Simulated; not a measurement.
Input of a run:

The input input.yaml:

```yaml
crystal:
  lattice:
    - [4.0696897567, 0.0, 0.0]
    - [0.0, 4.0696897567, 0.0]
    - [0.0, 0.0, 4.0696897567]
  atoms:
    - { symbol: Nb, position: [0.000852, -0.009353, 0.006492] }
    - { symbol: Sr, position: [0.500788, 0.515094, 0.495185] }
    - { symbol: O, position: [0.509534, -0.015036, 0.004498] }
    - { symbol: O, position: [-0.005743, -0.002165, 0.503319] }
    - { symbol: O, position: [-0.01634, 0.500679, -0.011323] }
hamiltonian:
  xc: pbe
  pseudopotentials: { kind: paw }
kpoints:
  mp_grid: { grid: [7, 7, 7] }
scf:
  occupations: { method: fermi_dirac, width: 0.05 }
output:
  forces: true
  stress: true
  eigenvalues: true
```

Potentials or basis: built-in PAW.

Launch:

```console
$ dft run input.yaml --threads 2 --pin off --max-ram 5120MiB --backend cpu --events-out ev --progress --plain --runs-dir out
```

Q: What does it give for the band gap on the k mesh?

A: None (metal or under the smearing width).

Q: Predict the largest force.

A: 0.928 eV/Å.

Q: What does it give for the pressure?

A: -0.7 GPa.

Forces on the atoms (eV/Å):
```
Nb   0.006  0.661 -0.531
Sr   0.078 -0.150  0.124
O   -0.907  0.184  0.076
O    0.306 -0.080 -0.060
O    0.516 -0.615  0.390
```

Caveat: the pressure holds a Pulay correction of +0.5 GPa for the finite cutoff; an odd number of electrons without spin polarisation forces a metal; a magnetic or distorted state may lie lower.

Timing: the PBE single point behind this (5 atoms in its input) needed 23 s (wall time) on 2 threads of Intel Xeon at 2.7 GHz, with a peak memory of 0.58 GiB. The host was shared, so the time is rough. The program was a development build.
